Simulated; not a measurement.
CH3I on a (001) slab of MoSe$_{2}$ (R3m (No. 160)), 3 planes, outer planes Se (top) and Se (bottom), 1 a cell of 37.3 Å², relaxed and still whole (its atoms last):

```yaml
crystal:
  lattice:
    - [6.56537, 0.00000, 0.00000]
    - [-3.28269, 5.68578, 0.00000]
    - [0.00000, 0.00000, 23.84339]
  atoms:
    - { symbol: Se, position: [0.66667, 0.33333, 0.33552] }
    - { symbol: Se, position: [0.66667, 0.83333, 0.33552] }
    - { symbol: Se, position: [0.16667, 0.33333, 0.33552] }
    - { symbol: Se, position: [0.16667, 0.83333, 0.33552] }
    - { symbol: Mo, position: [0.49999, 0.50010, 0.40567] }
    - { symbol: Mo, position: [0.50007, 0.00015, 0.40600] }
    - { symbol: Mo, position: [0.00011, 0.50011, 0.40567] }
    - { symbol: Mo, position: [0.99991, 0.99980, 0.40575] }
    - { symbol: Se, position: [0.66728, 0.33455, 0.47597] }
    - { symbol: Se, position: [0.66697, 0.83311, 0.47606] }
    - { symbol: Se, position: [0.16643, 0.33290, 0.47596] }
    - { symbol: Se, position: [0.16612, 0.83309, 0.47607] }
    - { symbol: C, position: [0.31726, 0.63932, 0.61716] }
    - { symbol: I, position: [0.50814, 0.01752, 0.61996] }
    - { symbol: H, position: [0.28812, 0.57465, 0.66028] }
    - { symbol: H, position: [0.15172, 0.58677, 0.59542] }
    - { symbol: H, position: [0.42462, 0.58440, 0.59372] }
```

Computed with an electronic-structure code, DFT PBE+D3(BJ), scalar-relativistic, plane waves, PAW. Plane waves to 420 eV, a k mesh through Γ of 3×3×1 on the computed 17-atom cell and Gaussian smearing (0.05 eV); no spin polarisation. A dipole correction removes the field between periodic images along c.

It binds with 0.43 eV a molecule against the clean slab and the free molecule (no zero-point or thermal terms); its shortest contact is H–Se 3.24 Å. Take first-order desorption with no barrier to adsorption, no reaction on the face and an assumed prefactor of 10^13 s⁻¹.

Q: How long does a molecule stay at 300 K?

A: τ = ν⁻¹·exp(E/k_BT) with k_BT = 0.0259 eV: E/k_BT = 16.6, so τ ≈ 2×10^-6 s. At about one hit a site a second (10⁻⁶ mbar) the coverage is near τ × 1 s⁻¹, so a layer needs roughly 6×10^-1 mbar.

Q: Where does its peak lie in a desorption experiment heated at 1 K/s?

A: The peak obeys E/(k_B·T_p²) = (ν/β)·exp(−E/k_BT_p). Solving gives T_p ≈ 158 K (E/k_BT_p = 31.5). An error of 0.1 eV in E moves it by about 37 K, and larger molecules have larger prefactors, which lowers it.

Q: Is this physisorption or chemisorption?

A: The tightest contact, I–Se 3.88 Å, is 1.50 times the sum of covalent radii, and deformation and lateral interaction add up to -0.07 eV; about 0.01 e cross the plane between them. This is physisorption.

The reference crystal is a form of MoSe2, which isn't its usual structure.

Wall times, where recorded: PBE+D3(BJ) single point (3 runs, 5 to 17 atoms), 3.1 to 24 s each on 4 threads; PBE+D3(BJ) cell relaxation (3 atoms), 42 s on one thread; PBE+D3(BJ) relaxation (4 runs, 5 to 17 atoms), 12 s to 11 min each on 4 threads. They ran on Arm Neoverse V1 or Arm Neoverse V2. Launch command of the longest: `dft run input.yaml --threads 4 --pin off --max-ram 10240MiB --backend cpu --events-out ev --progress --plain --runs-dir out`. This isn't a like-for-like benchmark. The hosts were shared with other jobs. The program was a development build.
